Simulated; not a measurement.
# Mg$_{2}$C$_{3}$: pressure against volume

Mg$_{2}$C$_{3}$, C2/m, a = 4.816 Å, b = 4.695 Å, c = 5.041 Å, β = 104.5°. The structure is a COD entry; whether it is the stable form wasn't checked. The program: PBE, PAW, 420 eV, Γ-centred 8×8×6 mesh on 5 atoms, Gaussian smearing 0.02 eV; no spin polarisation. Shape and atoms are relaxed at each volume; pressure is positive in compression.

| V (Å³/atom) | P (GPa) |
| --- | --- |
| 9.712 | ? |
| 10.043 | 12.13 |
| 10.374 | 7.43 |
| 10.705 | 3.42 |
| 11.036 | 0.00 |
| 11.368 | -2.93 |
| 11.699 | -5.41 |
| 12.140 | -8.08 |

Problem. Take V0 = 11.036 Å³/atom, fit the third-order Birch–Murnaghan form to the other rows, and predict the missing pressure.

Solution. With the Eulerian strain f = ½[(V0/V)^(2/3) − 1] and y = P/[3f(1 + 2f)^(5/2)], the form is the line y = B0 + 1.5 B0 (B0′ − 4) f. Rows (f, y): 0.03244, 106.5; 0.02105, 106.1; 0.01025, 105.7; -0.00978, 104.9; -0.01907, 104.2; -0.03079, 102.5. Means f = 0.0006833, y = 104.98; Σ(Δf)² = 0.003005, ΣΔfΔy = 0.1723; the slope is their ratio. y = 104.9 + 57.33 f GPa, so B0 = 104.9 GPa and B0′ = 4 + 2 × (57.33)/(3 × 104.9) = 4.36. At V = 9.712, f = 0.04447, y = 107.45 and P = 17.74 GPa. The run gave 17.65 GPa, so the fit is 0.09 GPa too high, a small miss on the scale of the series.

Cost: 8 runs of about 6.6 core-minutes in all, on Arm Neoverse V1 (shared hosts).